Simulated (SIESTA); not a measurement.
The system is Ti2Sn.

```
Sn Ti
1.0
     4.65300    0.00000    0.00000
    -2.32650    4.02962    0.00000
     0.00000    0.00000    5.70000
Sn Ti
2 4
Direct
  0.66667 0.33333 0.75000
  0.33333 0.66667 0.25000
  0.00000 0.00000 0.50000
  0.00000 0.00000 0.00000
  0.66667 0.33333 0.25000
  0.33333 0.66667 0.75000
```

Base run:

- Program: SIESTA 5.4.2
- Functional: LDA
- Potentials or basis: PseudoDojo 0.4 standard (LDA files)
- Basis: DZP (energy shift 0.003 Ry; two zetas on semicore shells)
- Grid cutoff: 800 Ry
- Energy shift: 0.003 Ry
- k mesh: 7 × 7 × 5
- Occupations: fermi-dirac, width 0.05 eV
- Spin: no spin polarisation

Its results: pressure -3.6 GPa.

Problem. The run is repeated on the same cell with these changes: functional from LDA to PBEsol; potentials or basis from PseudoDojo 0.4 standard (LDA files) to PseudoDojo 0.4 standard (PBEsol files). What comes out?

Solution. Pressure 0.4 GPa.

Caveats: the basis of atomic orbitals isn't converged, which shifts pressures, moduli and gaps.

Not every run made on this cell is shown here.

Wall times with 6 atoms in the input: LDA band structure, 4.3 min; PBEsol band structure, 5.1 min. They ran on one thread of Arm Neoverse V1. Launch command: `siesta Ti2Sn.fdf > Ti2Sn.out 2>&1`. The times give a sense of scale, and aren't a controlled comparison. The hosts were shared with other jobs, which can slow a run.
